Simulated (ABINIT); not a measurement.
**YN and the effect of the functional**

```
Y N
1.0
     0.00000    2.43850    2.43850
     2.43850    0.00000    2.43850
     2.43850    2.43850    0.00000
Y N
1 1
Direct
  0.00000 0.00000 0.00000
  0.50000 0.50000 0.50000
```

Kept alike: task single point; k mesh 6 × 6 × 6; occupations fixed; no spin polarisation. Program: ABINIT, PseudoDojo NC SR PBE v0.4.1 standard, cutoff 952 eV. The mesh is that of the run's cell of 2 atoms. No spin-orbit coupling.

```csv
functional,band gap (eV),pressure (GPa)
PBE,0.164,2.57
PBE0,1.735,0.16
```

Pressure is positive in compression; the values hold the error of the finite cutoff, so their zero can differ a little from the energy's minimum. Runs of this series that gave no sound value for these columns are left out. A gap read on the mesh alone can miss an edge between its points. All rows use potentials made for PBE.

The band gap runs from 0.164 (PBE) to 1.735 eV (PBE0). The pressure runs from 0.16 (PBE0) to 2.57 GPa (PBE).

Wall times with 2 atoms in the input: PBE single point, 5.2 s on 8 MPI ranks of Arm Neoverse N1; PBE0 single point, 25 min on 8 MPI ranks of Arm Neoverse V2. This isn't a like-for-like benchmark. The hosts were shared with other jobs, which can slow a run.
